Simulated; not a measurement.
Crystal: RbFe2As2.

```
Rb As Fe
1.0
    -1.81906    1.81906    7.71132
     1.81906   -1.81906    7.71132
     1.81906    1.81906   -7.71132
Rb As Fe
1 2 2
Cartesian
  0.0000 0.0000 0.0000
  0.0000 0.0000 10.0320
  0.0000 0.0000 5.3906
  1.8191 0.0000 3.8557
  0.0000 1.8191 3.8557
```

The cell is a database's computed one.

| Property | Result |
| --- | --- |
| Program | unnamed code |
| Task | single point |
| Functional | PBEsol |
| Potentials or basis | built-in PAW |
| Cutoff | 420 eV (not typed: the program's choice for these potentials) |
| k mesh | 10 × 10 × 10 |
| Occupations | fermi-dirac, width 0.05 eV |
| Spin | collinear spin, ferromagnetic start |
| Starting moments | [0.0, 0.0, 0.0, 3.0, 3.0] μB |

On this cell: pressure -4.1 GPa; largest force 0.929 eV/Å; net moment 2.18 μB per cell; site moments Rb -0.01; As -0.08; Fe +1.22 μB; band gap on the k mesh none (metal or under the smearing width).

The same run follows on a disturbed copy (atoms moved at random, drawn with an rms of 0.05 Å):

```
Rb As Fe
1.0
    -1.81906    1.81906    7.71132
     1.81906   -1.81906    7.71132
     1.81906    1.81906   -7.71132
Rb As Fe
1 2 2
Direct
  0.00035 0.99990 0.00104
  0.66012 0.65570 0.01388
  0.35006 0.36210 0.00701
  0.24286 0.74926 0.49192
  0.74831 0.25606 0.50291
```

Task: What changes?

Result: The energy (extrapolated to zero smearing) moves by +12.3 meV/atom; pressure -4.4 GPa; largest force 1.325 eV/Å; net moment 2.36 μB per cell; site moments Rb -0.01; As -0.08; Fe +1.30, +1.31 μB; band gap on the k mesh none (metal or under the smearing width).

Forces in eV/Å, atoms in the order of the input:
```
Rb   0.038  0.011  0.067
As  -0.004 -0.386  0.762
As  -0.229 -0.011 -1.305
Fe   0.279  0.448  0.309
Fe  -0.084 -0.062  0.167
```

Stress tensor (GPa, compression positive):
```
-3.72  0.01 -0.45
 0.01 -3.48  0.70
-0.45  0.70 -6.08
```

Caveats: only a ferromagnetic start was run, and an antiferromagnetic order may lie lower in energy; the PAW data sets come from PBE, with cores solved anew for the run's functional, which leaves a small shift of forces and pressure.

Time and hardware: of two timed runs behind this (PBEsol single point; inputs of 5 atoms), the shorter needed 48 s of wall time and the longer 10 min, on 2 threads of Arm Neoverse V2. Launch command: `dft run input.yaml --threads 2 --pin off --max-ram 5632MiB --backend cpu --events-out ev --progress --plain --runs-dir out`. The hosts were shared with other jobs. The program was a development build.
